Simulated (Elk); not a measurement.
An Elk run on TbHg with settings drawn from a wide range, so not all are converged; totals and levels move with the basis, and no second program has checked them. Level of theory: DFT, Wu-Cohen GGA, all-electron APW+lo, Dirac cores, scalar-relativistic bands (Elk 11.2.3 with local patches). Elk's input is in atomic units.

Command: `OMP_NUM_THREADS=1 elk` The run took 0.02 s on 1 thread of Arm Neoverse V1, with other jobs on the host, peak memory 0.03 GiB.

```
tasks
  0
  110
  115
  15
  10
  21

xctype
  26

rgkmax
  6.5

gmaxvr
  18

lmaxapw
  6

lmaxo
  6

lmaxi
  2

nrmtscf
  1.5

nempty
  4

epspot
  1e-06

epsengy
  0.0001

maxscl
  100

swidth
  0.004

stype
  3

lradstp
  4

mixtype
  3

hmaxvr
  4

nxlo
  1

reducebf
  0.5

spinpol
  .true.

tforce
  .true.

sppath
  './'

avec
  7.10564887198 0.00000000000 0.00000000000
  0.00000000000 7.10564887198 0.00000000000
  0.00000000000 0.00000000000 7.10564887198

atoms
  2
  'Tb.in'
  1
  0.500000000000 0.500000000000 0.500000000000   0.000 0.000 -1.000
  'Hg.in'
  1
  0.000000000000 0.000000000000 0.000000000000   0.000 0.000 0.000

ngridk
  6 6 6

wplot
  120 100 1
  -0.55 0.3

plot1d
  8 30
  0.0000000000 0.0000000000 0.0000000000
  0.0000000000 0.5000000000 0.0000000000
  0.5000000000 0.5000000000 0.0000000000
  0.0000000000 0.0000000000 0.0000000000
  0.5000000000 0.5000000000 0.5000000000
  0.0000000000 0.5000000000 0.0000000000
  0.5000000000 0.5000000000 0.5000000000
  0.5000000000 0.5000000000 0.0000000000
```

Muffin-tin radii in the species files: Hg 2.38, Tb 2.38 bohr.

The cell is the one relaxed in the Materials Project (mp-2054), not relaxed further here; entries there can be hypothetical. The listed cell was then made from it by scaling, straining or moving an atom.

What does the run give?

It refused before any iteration.
```
Error(init0): requested spin-polarised run with spin-unpolarised
 exchange-correlation functional
```
